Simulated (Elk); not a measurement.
The system is BaS.

```
Ba S
1.0
     0.00000    3.19375    3.19375
     3.19375    0.00000    3.19375
     3.19375    3.19375    0.00000
Ba S
1 1
Direct
  0.00000 0.00000 0.00000
  0.50000 0.50000 0.50000
```

Base run:

| Quantity | Value |
| --- | --- |
| Program | Elk 11.2.3 (patched build) |
| Functional | LDA |
| Potentials or basis | APW+lo |
| rgkmax | 8 |
| k mesh | 7 × 7 × 7 |
| Occupations | fermi-dirac, width 0.05 eV |
| Spin | no spin polarisation |

Its results: band gap on the k mesh 2.07 eV, indirect (least direct gap 2.18 eV).

**Question.** The run is repeated on the same cell with these changes: functional from LDA to PBEsol. What comes out?

**Answer.** Band gap on the k mesh 2.14 eV, indirect (least direct gap 2.26 eV).

Caveats: spin-orbit coupling is left out, which moves the levels of the heavy elements.

A k mesh can miss the band edges.

Wall times with 2 atoms in the input: LDA band structure, 9 s; PBEsol band structure, 10 s. They ran on 4 threads of Arm Neoverse V1. Launch command: `OMP_NUM_THREADS=4 elk`. Each time covers all that its run computed. The hosts were shared with other jobs, which can slow a run.
